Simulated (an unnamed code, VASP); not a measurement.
# One calculation of TlCl, two programs

The input INCAR:

```
ALGO = Normal
EDIFF = 1E-7
ENCUT = 900
GGA = PE
ISIF = 2
ISMEAR = -1
LASPH = True
LCHARG = False
LREAL = False
LWAVE = False
NELM = 80
PREC = Accurate
SIGMA = 0.05
```

Contents of KPOINTS:

```
k-points
0
Gamma
  7 7 7
```

The input POSCAR:

```
TlCl
1.0
    0.0000000000      3.2195507644      3.2195507644
    3.2195507644      0.0000000000      3.2195507644
    3.2195507644      3.2195507644      0.0000000000
Tl Cl
1 1
Direct
    0.0000000000      0.0000000000      0.0000000000
    0.5000000000      0.5000000000      0.5000000000
```

The input KPOINTS_OPT:

```
path GXWKGLUWLK,UX
10
line-mode
reciprocal
 0.0000000000  0.0000000000  0.0000000000  G
 0.5000000000  0.0000000000  0.5000000000  X

 0.5000000000  0.0000000000  0.5000000000  X
 0.5000000000  0.2500000000  0.7500000000  W

 0.5000000000  0.2500000000  0.7500000000  W
 0.3750000000  0.3750000000  0.7500000000  K

 0.3750000000  0.3750000000  0.7500000000  K
 0.0000000000  0.0000000000  0.0000000000  G

 0.0000000000  0.0000000000  0.0000000000  G
 0.5000000000  0.5000000000  0.5000000000  L

 0.5000000000  0.5000000000  0.5000000000  L
 0.6250000000  0.2500000000  0.6250000000  U

 0.6250000000  0.2500000000  0.6250000000  U
 0.5000000000  0.2500000000  0.7500000000  W

 0.5000000000  0.2500000000  0.7500000000  W
 0.5000000000  0.5000000000  0.5000000000  L

 0.5000000000  0.5000000000  0.5000000000  L
 0.3750000000  0.3750000000  0.7500000000  K

 0.6250000000  0.2500000000  0.6250000000  U
 0.5000000000  0.0000000000  0.5000000000  X
```

input.yaml

```yaml
crystal:
  lattice:
    - [0.0, 3.2195507644, 3.2195507644]
    - [3.2195507644, 0.0, 3.2195507644]
    - [3.2195507644, 3.2195507644, 0.0]
  atoms:
    - { symbol: Tl, position: [0.0, 0.0, 0.0] }
    - { symbol: Cl, position: [0.5, 0.5, 0.5] }
hamiltonian:
  xc: pbe
  pseudopotentials: { kind: paw }
kpoints:
  mp_grid: { grid: [7, 7, 7] }
  band_path:
    path:
      - [[0.0, 0.0, 0.0], [0.5, 0.0, 0.5], [0.5, 0.25, 0.75], [0.375, 0.375, 0.75], [0.0, 0.0, 0.0], [0.5, 0.5, 0.5], [0.625, 0.25, 0.625], [0.5, 0.25, 0.75], [0.5, 0.5, 0.5], [0.375, 0.375, 0.75]]
      - [[0.625, 0.25, 0.625], [0.5, 0.0, 0.5]]
    npoints: 14
scf:
  occupations: { method: fermi_dirac, width: 0.05 }
  n_extra_bands: 6
output:
  forces: true
  stress: true
  eigenvalues: true
  fatbands: false
  write_density: true
  write_potential: true
  elf: true
  volumetric_format: npy
```

The cell comes from a database or a generator and needn't be the stable form of this composition.

Alike in both runs: task band structure; functional PBE; k mesh 7 × 7 × 7; occupations fermi-dirac, width 0.05 eV; no spin polarisation.

```csv
,VASP,unnamed code
version,VASP 6.6.1,unnamed code
potentials or method,"VASP PAW PBE potentials, release 64 (Tl_d_GW, Cl_GW)",unnamed-code PAW
plane-wave cutoff (eV),900,420
valence electrons in the cell,22,20
```

```csv
,VASP,unnamed code,unnamed code less VASP
gap on the k mesh at the Fermi level (eV),2.72,2.72,-0.006
least direct gap on the mesh (eV),2.72,2.72,-0.006
gap along the band path (eV),2.43,2.42,-0.007
pressure (GPa),0.8,0.9,+0.02
```

The two sets of potentials don't hold the same shells in valence.

Caveats: spin-orbit coupling is left out, which as a rule narrows the gap of such compounds by several tenths of an eV; the mesh misses the band edges, which the band path finds closer together (VASP); the k mesh misses the band edges, so the gap on the mesh is wider than the one along the path (unnamed code). Expect the measured gap to be larger: semilocal functionals such as PBE lack the derivative discontinuity.

Cost of the runs:

|  | VASP | unnamed code |
| --- | --- | --- |
| wall time | not given | 2.8 s |
| run on | 1 core | 2 threads |
| processor | Intel Xeon 6975P-C (Granite Rapids) | Arm Neoverse V2 |
| launch command | `mpirun -np 1 vasp_std > vasp.out` | `dft run input.yaml --threads 2 --pin off --max-ram 5632MiB --backend cpu --events-out ev --progress --plain --runs-dir out` |

Each run was timed once on a host shared with other jobs, which can slow it. A run may also have computed things that aren't shown. The unnamed code was a development build. These times show the scale of the cost.
